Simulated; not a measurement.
Geometry optimisation: input, command and trajectory.

```yaml
crystal:
  lattice:
    - [-1.3263594231, 1.8554045745, 4.0605431629]
    - [1.3263594231, -1.8554045745, 4.0605431629]
    - [1.3263594231, 1.8554045745, -4.0605431629]
  atoms:
    - { symbol: V, position: [0.0, 0.0, 0.0] }
    - { symbol: Pt, position: [0.3389366223, 0.3389366223, 0.0] }
    - { symbol: Pt, position: [0.6610633777, 0.6610633777, 0.0] }
basis:
  ecutwfc: 420
kpoints:
  mp_grid: { grid: [18, 18, 18] }
hamiltonian:
  xc: pbesol
scf:
  occupations: { method: gaussian, width: 0.1 }
output:
  forces: true
  stress: true
  eigenvalues: true
relax:
  adjacent_minimum: "off"
  f_tol: 0.01
  max_steps: 30
  cell: { stress_tol: 0.1, fix: [volume] }
```

```bash
dft run input.yaml --threads 1 --pin off --max-ram 2560MiB --backend cpu --events-out ev --progress --plain --runs-dir out
```

Computed with an electronic-structure code, DFT PBEsol, scalar-relativistic, plane waves, PAW.

The volume is held at 0.94 times that of the relaxed cell.

Of 4 frames 3 are shown, positions in Å and forces in eV/Å; the SCF threshold varies from step to step. Steps run on the plane waves of an earlier cell, with a Pulay correction in the pressure. The basis is chosen afresh for the last frame, the zero of the energies, and at times for earlier ones too; energy and pressure can step there, also at an unchanged geometry. Where two frames share a geometry here, they differ by under 2 meV/atom and 0.3 GPa.

```xyz
3
Lattice="-1.3264 1.8554 4.0605 1.3264 -1.8554 4.0605 1.3264 1.8554 -4.0605" Properties=species:S:1:pos:R:3:forces:R:3 pbc="T T T" step=1 free_energy_over_end_meV_per_atom=0.03 pressure_GPa=20.05
V     0.0000    0.0000    0.0000    0.0000    0.0000    0.0000
Pt    0.0000    0.0000    2.7525    0.0000    0.0000   -0.0405
Pt    0.0000    0.0000    5.3686    0.0000    0.0000    0.0405
3
Lattice="-1.3268 1.8557 4.0584 1.3268 -1.8557 4.0584 1.3268 1.8557 -4.0584" Properties=species:S:1:pos:R:3:forces:R:3 pbc="T T T" step=2 free_energy_over_end_meV_per_atom=0.01 pressure_GPa=20.03
V     0.0000    0.0000    0.0000    0.0000    0.0000    0.0000
Pt    0.0000    0.0000    2.7488    0.0000    0.0000    0.0237
Pt    0.0000    0.0000    5.3680    0.0000    0.0000   -0.0237
3
Lattice="-1.3266 1.8567 4.0569 1.3266 -1.8567 4.0569 1.3266 1.8567 -4.0569" Properties=species:S:1:pos:R:3:forces:R:3 pbc="T T T" step=4 free_energy_over_end_meV_per_atom=0.00 pressure_GPa=20.03
V     0.0000    0.0000    0.0000    0.0000    0.0000    0.0000
Pt    0.0000    0.0000    2.7483    0.0000    0.0000   -0.0015
Pt    0.0000    0.0000    5.3656    0.0000    0.0000    0.0015
```

The run took 2.6 min on 1 thread of Arm Neoverse V2, with other jobs on the host, peak memory 0.99 GiB.

Spin–orbit coupling is left out, which can shift energies with elements as heavy as these.